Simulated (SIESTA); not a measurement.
HgS:

```
Hg S
1.0
     0.00000    2.92585    2.92585
     2.92585    0.00000    2.92585
     2.92585    2.92585    0.00000
Hg S
1 1
Direct
  0.00000 0.00000 0.00000
  0.75000 0.75000 0.75000
```

Measurements of this composition are mostly on another form, of space group No. 152.

| Property | Result |
| --- | --- |
| Program | SIESTA 5.4.2 |
| Task | relaxation of cell and atoms |
| Functional | PBE |
| Potentials or basis | PseudoDojo 0.4 standard (PBE files) |
| Basis | DZP (energy shift 0.002 Ry) |
| Grid cutoff | 1200 Ry |
| Energy shift | 0.002 Ry |
| k mesh | 6 × 6 × 6 |
| Occupations | fermi-dirac, width 0.05 eV |
| Spin | no spin polarisation |

At the start: pressure 5.7 GPa; volume 25.05 Å³/atom.

Where does the relaxation end?

Over 4 steps the energy falls by 37.3 meV/atom and the volume is 27.34 Å³/atom (+9.2 %); space group F-43m (No. 216, to 0.05 Å).

Step by step:
```tsv
step	energy change (eV)	largest force (eV/Å)	pressure (GPa)	volume (Å³)
1	0.0000	0.0000	5.68	50.09
2	-0.0075	0.0000	5.33	50.31
3	-0.0734	0.0000	0.63	54.05
4	-0.0746	0.0000	-0.02	54.69
```

Final structure:
```
Hg S
1.0
     0.00000    3.01271    3.01271
     3.01271    0.00000    3.01271
     3.01271    3.01271    0.00000
Hg S
1 1
Direct
  0.00000 0.00000 0.00000
  0.75000 0.75000 0.75000
```

Caveat: semicore shells carry a single zeta, which can move pressures by several GPa and volumes by a few percent; the basis of atomic orbitals isn't converged, which shifts pressures, moduli and gaps.

Cost: the PBE cell relaxation behind this (2 atoms in its input) needed 92 s (wall time) on one thread of Arm Neoverse V1. Launch command: `siesta < HgS.fdf > HgS.out 2>&1`. The host was shared with other jobs, which can slow a run.
